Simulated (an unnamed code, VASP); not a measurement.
# YN in VASP and in the unnamed code

```
Y N
1.0
     0.95348    2.99666    2.99666
     2.99666    0.95348    2.99666
     2.99666    2.99666    0.95348
Y N
1 1
Direct
  0.00000 0.00000 0.00000
  0.50000 0.50000 0.50000
```

Alike in both runs: task single point; functional PBE; k mesh 14 × 14 × 14; occupations gaussian, width 0.03 eV; no spin polarisation.

|  | VASP | unnamed code |
| --- | --- | --- |
| version | VASP 6.6.1 | unnamed code |
| potentials or method | VASP PAW PBE potentials, release 64 (Y_sv, N) | scalar-relativistic, plane waves, PAW |
| plane-wave cutoff (eV) | 520 | 420 |
| valence electrons in the cell | 16 | 16 |

|  | VASP | unnamed code | unnamed code less VASP |
| --- | --- | --- | --- |
| gap on the k mesh at the Fermi level (eV) | none | none | - |
| pressure (GPa) | 2.7 | 2.8 | +0.11 |
| largest component of the traceless stress (GPa) | 33.41 | 33.43 | +0.025 |

A gap of «none» marks a metal or a gap that the smearing closes. The functional is the same, so the differences come from potentials, cutoffs and numerics.

How long it took:

- unnamed code: 7.9 s of wall time on 1 thread of an Arm Neoverse V1, started by `dft run input.yaml --threads 1 --pin off --max-ram 2560MiB --backend cpu --events-out ev --progress --plain --runs-dir out`.

Each time is that of a single run on a shared host, so it is rough. A run may also have computed things that aren't shown. The unnamed code was a development build.
